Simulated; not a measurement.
Structures of Be2Ag: which is lowest?

Plane-wave DFT with scalar-relativistic PAW potentials, cutoff 420 eV, Γ-centred meshes chosen by cell and gap, Gaussian smearing with energies taken to zero width. Every cell was relaxed (cell and atoms) in a run of its own, within the symmetry of its start. Functional: PBEsol.

Relaxed structures (starts from databases or built by putting these elements on another compound's sites):
A. P6/mmm, 3 atoms in the computed cell, a = 3.856 Å, c = 2.599 Å; sites (symmetry × multiplicity) Ag 6/mmm × 1, Be -6m2 × 2; start: built
B. Fd-3m, 6 atoms in the computed cell, a = 6.340 Å; sites (symmetry × multiplicity) Be .-3m × 16, Ag -43m × 8; start: database

Problem. Rank them by energy. Could pressure change the order?

Solution.
| structure | group | E − E(lowest) (meV/atom) | V (Å³/atom) | gap on mesh (eV) |
| --- | --- | --- | --- | --- |
| B | Fd-3m | 0.0 | 10.62 | 0.00 |
| A | P6/mmm | 225 | 11.15 | 0.00 |

B is lowest, 225 meV/atom under A. The lowest is also the densest of these, so pressure wouldn't bring one of the others in at first order. Other structures may lie lower than all of these, and vibrations aren't counted.

Of two timed runs behind this (PBEsol cell relaxation; inputs of 3 to 6 atoms), the shorter needed 16 s of wall time and the longer 24 s, on one thread of Arm Neoverse V1 or Arm Neoverse V2. The hosts were shared, so the times are rough. The program was a development build.
